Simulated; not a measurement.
Input and command of a calculation (plane waves; scalar-relativistic PAW potentials unless the input names others):

```yaml
crystal:
  lattice:
    - [2.4648840281, 0.0, 0.0]
    - [-1.2324420141, 2.1346521857, 0.0]
    - [0.0, 0.0, 20.606094764]
  atoms:
    - { symbol: C, position: [0.6869515967, 0.3536182633, 0.9519899901] }
    - { symbol: C, position: [0.6666666667, 0.3333333333, 0.4520101828] }
    - { symbol: C, position: [0.6666666667, 0.3333333333, 0.7793231472] }
    - { symbol: C, position: [0.6666666667, 0.3333333333, 0.27934334] }
    - { symbol: C, position: [0.0, 0.0, 0.615666665] }
    - { symbol: C, position: [0.3333333333, 0.6666666667, 0.2793231472] }
    - { symbol: C, position: [0.0, 0.0, 0.115666665] }
    - { symbol: C, position: [0.6666666667, 0.3333333333, 0.615666665] }
    - { symbol: C, position: [0.3333333333, 0.6666666667, 0.77934334] }
    - { symbol: C, position: [0.3333333333, 0.6666666667, 0.115666665] }
    - { symbol: C, position: [0.3333333333, 0.6666666667, 0.4519899901] }
    - { symbol: C, position: [0.3333333333, 0.6666666667, 0.9520101828] }
basis:
  ecutwfc: 420
kpoints:
  mp_grid: { grid: [18, 18, 2] }
hamiltonian:
  xc: pbe
  dispersion: d3bj
scf:
  occupations: { method: gaussian, width: 0.15 }
  max_iter: 60
output:
  forces: true
  eigenvalues: true
  stress: true
magnetization:
  spin_polarized: "yes please"
```

```bash
dft run input.yaml --threads 4 --pin off --max-ram 9216MiB --backend cpu --events-out ev --progress --plain --runs-dir out
```

Question: What will the program do with this input?

Answer: The program refuses it, because of a value of the wrong type (magnetization.spin_polarized: not typed → "yes please"). Without that key it is accepted.

Abridged log:
```
Error: YAML parse error: error: line 34 column 19: invalid boolean (strict mode expects true/false)
  --> <input>:34:19
   |
32 |   stress: true
33 | magnetization:
34 |   spin_polarized: "yes please"
   |                   ^ invalid boolean (strict mode expects true/false)
```